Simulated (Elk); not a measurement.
The cell is COD entry 1538006, as deposited and not checked against the literature; nothing was relaxed.

A run on MgPd: DFT, PBE, all-electron APW+lo, Dirac cores, scalar-relativistic bands (Elk 11.2.3 with local patches). The input:

```
tasks
  0
  110
  115

xctype
  20

rgkmax
  8.0

gmaxvr
  16.0

lmaxapw
  10

lmaxo
  7

lmaxi
  3

nrmtscf
  2.0

nempty
  8

epspot
  1e-06

epsengy
  1e-05

maxscl
  6

hmaxvr
  6.0

lradstp
  4

swidth
  0.003

tforce
  .true.

sppath
  './'

avec
  5.97153455382 0.00000000000 0.00000000000
  0.00000000000 5.97153455382 0.00000000000
  0.00000000000 0.00000000000 5.97153455382

atoms
  2
  'Mg.in'
  1
  0.000000000000 0.000000000000 0.000000000000   0.000 0.000 0.000
  'Pd.in'
  1
  0.500000000000 0.500000000000 0.500000000000   0.000 0.000 0.000

ngridk
  10 10 10
```

Sphere radii set in the species files: Mg 2.18, Pd 2.58 bohr.

Total energy and RMS change of the potential by loop:

```
loop        E (Ha)  RMS ΔV (Ha)
   1  -5247.404691            –
   2  -5247.748836     6.38e-01
   3  -5248.495890     6.31e-01
   4  -5247.904846     3.08e-01
   5  -5247.478661     1.12e-01
   6  -5247.492011            –
```

Messages:

```
Warning(rhonorm): total charge density incorrect for s.c. loop 1
 Calculated :    57.93856315
 Required   :    58.00000000
```

Problem. Is the run sound, and if not, why?

Solution. No. The loop stopped after 6 iterations without meeting its targets: maxscl = 6 allows too few loops, and the change of the potential was still falling.

Cost: the Elk run behind this (2 atoms in its input) lasted 12 s of wall time on one thread (processor not recorded).
